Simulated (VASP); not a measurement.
# Ga2AsP (R3m) in VASP: a series of runs

One crystal, Ga2AsP, is run at these levels: PBEsol; tasks: single point.

Everything below comes from runs of VASP 6.6.1. Logs are shortened: lines on timing, memory, paths and dates and some standing lists are left out, and cuts for length are marked.

## 1. The structure

The structure is trigonal, space group R3m (No. 160). Conventional cell: a = 3.930 Å, b = 3.930 Å, c = 19.252 Å, α = 90.00°, β = 90.00°, γ = 120.00°. Around As (site symmetry 3m) lie 4 Ga at 2.42 to 2.45 Å. Around Ga (site symmetry 3m) lie 1 P at 2.36 Å and 3 As at 2.42 Å. Around Ga (site symmetry 3m) lie 3 P at 2.39 Å and 1 As at 2.45 Å. P (site symmetry 3m) has 4 Ga at 2.36 to 2.39 Å as nearest neighbours.

The cell comes from a database or a generator and needn't be the stable form of this composition.

## 2. Single point, PBEsol

Input file INCAR:

```
PREC = Accurate ; ENCUT = 340
EDIFF = 1E-6 ; ISMEAR = 0
SIGMA = 0.1 ; LREAL = False
LASPH = True ; NELM = 100
ALGO = Normal ; ISIF = 2
LWAVE = False ; LCHARG = False
GGA = PS ; ADDGRID = False
```

Input file KPOINTS:

```
regular mesh
0
Gamma
  6 6 6
```

Input file POSCAR:

```
Ga2AsP
1.0
    1.9651094380      1.1345564630      6.4172648725
   -1.9651094380      1.1345564630      6.4172648725
    0.0000000000     -2.2691129260      6.4172648725
As Ga P
1 2 1
Direct
    0.8750665300      0.8750665300      0.8750665300
    0.4975089600      0.4975089600      0.4975089600
    0.0024443000      0.0024443000      0.0024443000
    0.3749802200      0.3749802200      0.3749802200
```

Potentials or basis: VASP PAW PBE potentials, release 64 (As, Ga_d, P).

Run with:

```bash
cat potpaw_PBE.64/As/POTCAR potpaw_PBE.64/Ga_d/POTCAR potpaw_PBE.64/P/POTCAR > POTCAR
mpirun -np 1 vasp_std > vasp.out
```

OUTCAR:

```text
PREC = Accurate
   ENCUT = 340
   EDIFF = 1E-6
   ISMEAR = 0
   LREAL = False
   LASPH = True
   NELM = 100
   ISIF = 2
   GGA = PS

 Found     32 irreducible k-points:

 Following reciprocal coordinates:
            Coordinates               Weight
  0.000000  0.000000  0.000000      1.000000
  0.166667  0.000000 -0.000000      6.000000
  0.333333  0.000000  0.000000      6.000000
  0.500000  0.000000 -0.000000      3.000000
  0.166667  0.166667 -0.000000      6.000000
  0.333333  0.166667 -0.000000     12.000000
   k-points           NKPTS =     32   k-points in BZ     NKDIM =     32   number of bands    NBANDS=     22
   number of dos      NEDOS =    301   number of ions     NIONS =      4
   total plane-waves  NPLWV =  74088
   dimension x,y,z NGX =    42 NGY =   42 NGZ =   42
   dimension x,y,z NGXF=    84 NGYF=   84 NGZF=   84
   ions per type =               1   2   1
   NGX,Y,Z   is equivalent  to a cutoff of  10.26, 10.26, 10.26 a.u.
   NGXF,Y,Z  is equivalent  to a cutoff of  20.52, 20.52, 20.52 a.u.
 SYSTEM =  unknown system
   PREC   = accura    normal or accurate (medium, high low for compatibility)
   ISTART =      0    job   : 0-new  1-cont  2-samecut
   ICHARG =      2    charge: 1-file 2-atom 10-const
   ISPIN  =      1    spin polarized calculation?
   LNONCOLLINEAR =      F non collinear calculations
   LSORBIT =      F    spin-orbit coupling
   LASPH  =      T    aspherical Exc in radial PAW
   ENCUT  =  340.0 eV  24.99 Ry    5.00 a.u.  10.23 10.23 10.23*2*pi/ulx,y,z
   NELM   =    100;   NELMIN=  2; NELMDL= -5     # of ELM steps
   EDIFF  = 0.1E-05   stopping-criterion for ELM
   LREAL  =      F    real-space projection
   EDIFFG = 0.1E-04   stopping-criterion for IOM
   NSW    =      0    number of steps for IOM
   IBRION =     -1    ionic relax: 0-MD 1-quasi-New 2-CG
   NFREE  =      0    steps in history (QN), initial steepest desc. (CG)
   ISIF   =      2    stress and relaxation
   ISYM   =      2    0-nonsym 1-usesym 2-fastsym
   POTIM  = 0.5000    time-step for ionic-motion
   TEBEG  =    0.0;   TEEND  =   0.0 temperature during run
   PSTRESS=    0.0 pullay stress
   NELECT =      36.0000    total number of electrons
   NUPDOWN=      -1.0000    fix difference up-down
   EMIN   =  10.00;   EMAX   =-10.00  energy-range for DOS
   EFERMI =   0.00;   METHOD = LEGACY
   ISMEAR =     0;   SIGMA  =   0.10  broadening in eV -4-tet -1-fermi 0-gaus
   EFERMI_NEDOS =   21; number of points for ismear=-14 and -15
   IALGO  =     38    algorithm
   IMIX   =      4    mixing-type and parameters
     AMIX     =   0.40;   BMIX     =  1.00
     AMIX_MAG =   1.60;   BMIX_MAG =  1.00
  volume/ion in A,a.u.               =      21.46       144.83
  Fermi-wavevector in a.u.,A,eV,Ry     =   1.225381  2.315633 20.429929  1.501557
  Thomas-Fermi vector in A             =   2.360421
   LORBIT       =      0    0 simple, 1 ext, 2 COOP (PROOUT), +10 PAW based schemes
   GGA     = PS    functional components
   LHFCALC =     F    Hartree Fock is set to
   AEXX    =    0.0000 exact exchange contribution
   IVDW    =     0    specifies the selected vdW correction
   LEPSILON=     F    determine dielectric tensor
   LRPA    =     F    only Hartree local field effects (RPA)
 non-spin polarized calculation
 Gauss-broadening in eV      SIGMA  =   0.10
  energy-cutoff  :      340.00
  volume of cell :       85.84
 maximum number of plane-waves:      1232
 NGX is ok and might be reduce to    42
   NGX = 21   NGY = 21   NGZ = 21

 number of electron      35.9999999 magnetization

 Free energy of the ion-electron system (eV)
  ---------------------------------------------------
  ext. energy  EPLUGINS =         0.00000000
  ---------------------------------------------------
  free energy    TOTEN  =       -18.95226792 eV

  energy without entropy =      -18.95226792  energy(sigma->0) =      -18.95226792

 E-fermi :   4.6907     XC(G=0):  -9.8813

 val. band max:        4.2309711900   @ k =   0.0000   0.0000   0.0000
 cond. band min:       5.1589725756   @ k =   0.0000   0.0000   0.0000
 fundamental gap:      0.9280013856
 Fermi energy:         4.6906744374

 k-point     1 :       0.0000    0.0000    0.0000
  band No.  band energies     occupation
      1     -10.6282      2.00000
      2     -10.5636      2.00000
      3     -10.5636      2.00000
      4     -10.4920      2.00000
      5     -10.4920      2.00000
      6     -10.4693      2.00000
[... 14 lines left out ...]
     21       7.8487      0.00000
     22       7.8548      0.00000

 k-point     2 :       0.1667    0.0000   -0.0000
  band No.  band energies     occupation
      1     -10.6288      2.00000
      2     -10.5737      2.00000
      3     -10.5555      2.00000
      4     -10.4958      2.00000
      5     -10.4896      2.00000
      6     -10.4699      2.00000
[... 14 lines left out ...]
     21       7.5888      0.00000
     22       8.5721      0.00000

 k-point     3 :       0.3333    0.0000    0.0000
  band No.  band energies     occupation
      1     -10.6393      2.00000
      2     -10.5872      2.00000
      3     -10.5416      2.00000
      4     -10.5027      2.00000
      5     -10.4830      2.00000
      6     -10.4818      2.00000
[... 14 lines left out ...]
     21       8.0864      0.00000
     22       9.7233      0.00000

 k-point     4 :       0.5000    0.0000   -0.0000
  band No.  band energies     occupation
      1     -10.6481      2.00000
      2     -10.5922      2.00000
      3     -10.5360      2.00000
      4     -10.5067      2.00000
      5     -10.4865      2.00000
      6     -10.4783      2.00000
[... 14 lines left out ...]
     21       8.8647      0.00000
     22       8.9209      0.00000

 k-point     5 :       0.1667    0.1667   -0.0000
  band No.  band energies     occupation
      1     -10.6289      2.00000
      2     -10.5733      2.00000
      3     -10.5559      2.00000
      4     -10.4955      2.00000
      5     -10.4900      2.00000
      6     -10.4702      2.00000
[... 14 lines left out ...]
     21       8.4198      0.00000
     22       8.4692      0.00000

 k-point     6 :       0.3333    0.1667   -0.0000
  band No.  band energies     occupation
      1     -10.6345      2.00000
      2     -10.5857      2.00000
      3     -10.5464      2.00000
      4     -10.4996      2.00000
      5     -10.4879      2.00000
      6     -10.4752      2.00000
[... 14 lines left out ...]
     21       8.0840      0.00000
     22       8.5518      0.00000

 [... further k-points ...]

------------------------ aborting loop because EDIFF is reached ----------------------------------------

  FORCE on cell =-STRESS in cart. coord.  units (eV):
  Direction    XX          YY          ZZ          XY          YZ          ZX
  --------------------------------------------------------------------------------------
  -------------------------------------------------------------------------------------
  Total       -0.2370853     -0.2370853     -0.2876330     -0.0000000     -0.0000000      0.0000000
  in kB       -4.4248764     -4.4248764     -5.3682811     -0.0000000     -0.0000000      0.0000000
  external PRESSURE =      -4.7393447 kB  Pullay stress =       0.0000000 kB

 VOLUME and BASIS-vectors are now :
 -----------------------------------------------------------------------------
  energy-cutoff  :      340.00
  volume of cell :       85.84
      direct lattice vectors                 reciprocal lattice vectors
     1.965109438  1.134556463  6.417264872     0.254438756  0.146900284  0.051943209
    -1.965109438  1.134556463  6.417264872    -0.254438756  0.146900284  0.051943209
     0.000000000 -2.269112926  6.417264872     0.000000000 -0.293800568  0.051943209

 POSITION                                       TOTAL-FORCE (eV/Angst)
 -----------------------------------------------------------------------------------
      0.00000      0.00000     16.84660         0.000000      0.000000      0.022587
      0.00000      0.00000      9.57794         0.000000     -0.000000     -0.026329
      0.00000      0.00000      0.04706         0.000000      0.000000      0.023797
      0.00000      0.00000      7.21904         0.000000      0.000000     -0.020055
 -----------------------------------------------------------------------------------
    total drift:                                0.000000     -0.000000     -0.000660

  FREE ENERGIE OF THE ION-ELECTRON SYSTEM (eV)
  ---------------------------------------------------
  free  energy   TOTEN  =       -18.9522679194 eV

  energy  without entropy=      -18.9522679194  energy(sigma->0) =      -18.95226792
```

Run time: 41 s. Hardware: 1 thread of Intel Xeon 6975P-C (Granite Rapids), shared host; peak memory 0.26 GiB.

These settings aren't checked as converged: the numbers below hold their error.

What came out:

- Free energy: -18.9523 eV
- Pressure: -0.5 GPa
- Largest force: 0.026 eV/Å
- Band gap on the k mesh: 0.93 eV, direct

Caveat: the cutoff is under 1.25 times the usual one of these potentials, so pressure, stress and relaxed cells hold a basis-set (Pulay) error; the PAW data sets were made with another functional, which shifts forces and pressure a little.

## 3. Single point, PBEsol

INCAR is that of step 2.

KPOINTS is that of step 2.

Input file POSCAR:

```
Ga2AsP
1.0
    1.9651094380      1.1345564630      6.4172648725
   -1.9651094380      1.1345564630      6.4172648725
    0.0000000000     -2.2691129260      6.4172648725
As Ga P
1 2 1
Direct
    0.8878140000      0.8587490000      0.8719230000
    0.5139120000      0.4620610000      0.5269520000
    0.0102050000      0.0016220000      0.0001780000
    0.3712030000      0.3707640000      0.3937200000
```

Potentials or basis: VASP PAW PBE potentials, release 64 (As, Ga_d, P).

Run with:

```bash
cat potpaw_PBE.64/As/POTCAR potpaw_PBE.64/Ga_d/POTCAR potpaw_PBE.64/P/POTCAR > POTCAR
mpirun -np 1 vasp_std > vasp.out
```

Wall time 2.1 min (1 thread of Intel Xeon 6975P-C (Granite Rapids), shared host); peak memory 0.32 GiB.

These settings aren't checked as converged: the numbers below hold their error.

Results:

```
Free energy            : -18.8178 eV
Pressure               : 0.1 GPa
Largest force          : 1.549 eV/Å
Band gap on the k mesh : 0.94 eV, direct
```

Caveat: the cutoff is under 1.25 times the usual one of these potentials, so pressure, stress and relaxed cells hold a basis-set (Pulay) error; the PAW data sets were made with another functional, which shifts forces and pressure a little.
